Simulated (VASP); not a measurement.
Input of a VASP 6.6.1 run:

File INCAR:

```
  PREC = Accurate
  ENCUT = 520
  EDIFF = 1E-7
  ISMEAR = -1
  SIGMA = 0.05
  LREAL = F
  LASPH = T
  NELM = 100
  ALGO = Normal
  ISIF = 2
  LWAVE = F
  LCHARG = F
  GGA = PE
  NBANDS = 30
```

KPOINTS

```
regular mesh
0
Gamma
  7 7 6
```

The input POSCAR:

```
TiPbO3
1.0
    3.8795519000      0.0000000000      0.0000000000
    0.0000000000      3.8795519000      0.0000000000
    0.0000000000      0.0000000000      4.2858876200
Pb Ti O
1 1 3
Direct
    0.0000000000      0.0000000000      0.1235879500
    0.5000000000      0.5000000000      0.5825144400
    0.5000000000      0.5000000000      0.9957823200
    0.5000000000      0.0000000000      0.4941576500
    0.0000000000      0.5000000000      0.4941576500
```

Potentials or basis: VASP PAW PBE potentials, release 64 (Pb_d, Ti_sv, O).

Command:

```sh
$ cat potpaw_PBE.64/Pb_d/POTCAR potpaw_PBE.64/Ti_sv/POTCAR potpaw_PBE.64/O/POTCAR > POTCAR
$ mpirun -np 1 vasp_std > vasp.out
```

**Question.** Estimate the band gap on the k mesh.

**Answer.** 1.90 eV, indirect (least direct gap 2.39 eV).

**Question.** What does it give for the pressure?

**Answer.** 3.8 GPa.

Forces on the atoms (eV/Å):
```
Pb   0.000  0.000 -0.109
Ti   0.000  0.000  0.059
O    0.000  0.000 -0.020
O    0.000  0.000  0.035
O    0.000  0.000  0.035
```

Caveat: spin-orbit coupling is left out, which as a rule narrows the gap of such compounds by several tenths of an eV; an odd mesh through Γ misses points on the zone boundary, where band edges often lie. A hybrid or GW would open this gap; PBE tends to underestimate it.

Timing: the PBE single point behind this (5 atoms in its input) took 55 s on one MPI rank of Intel Xeon 6975P-C (Granite Rapids). The host was shared with other jobs, which can slow a run.
